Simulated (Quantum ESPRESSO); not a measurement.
**SrCd under changes of volume**

One of the cells (32.072 Å³/atom); the others are scaled copies at fixed shape and fractional positions:

```xyz
2
Lattice="4.0030 0.0000 0.0000 0.0000 4.0030 0.0000 0.0000 0.0000 4.0030" Properties=species:S:1:pos:R:3 pbc="T T T"
Cd    0.0000    0.0000    0.0000
Sr    2.0015    2.0015    2.0015
```

* Program: Quantum ESPRESSO 7.5
* Functional: PBE
* Potentials or basis: SSSP 1.3 efficiency PBE
* Cutoff: 816 eV
* Density cutoff: 6531 eV
* k mesh: 7 × 7 × 7
* Occupations: fermi-dirac, width 0.05 eV
* Spin: no spin polarisation

```csv
volume (Å³/atom),energy over the lowest point (meV/atom),pressure (GPa)
30.148,40.27,3.7
30.789,26.76,2.9
31.431,16.33,2.2
32.072,8.69,1.5
32.713,3.59,0.9
33.355,?,?
33.996,0.00,-0.1
```

Question: What does the run at 33.355 Å³/atom give?

Answer: Energy over the lowest point 0.76 meV/atom; pressure 0.4 GPa.

Worked out: A Birch-Murnaghan fit of order 3 (a polynomial in V^(-2/3)) to the other rows has its minimum at 33.92 Å³/atom with B0 = V·E''(V) = 25 GPa and B' = 4.2. It gives 0.76 meV/atom at 33.355 Å³/atom, against the run's 0.76, and -dE/dV = 0.4 GPa, against 0.4.

Energies are extrapolated to zero smearing.

Cost: 7 timed runs behind this (PBE single point; inputs of 2 atoms) took 36 to 43 s of wall time each (median 39 s), on one thread of Arm Neoverse V1. Launch command: `OMP_NUM_THREADS=1 pw.x -in pw.in > pw.out`. The hosts were shared with other jobs.
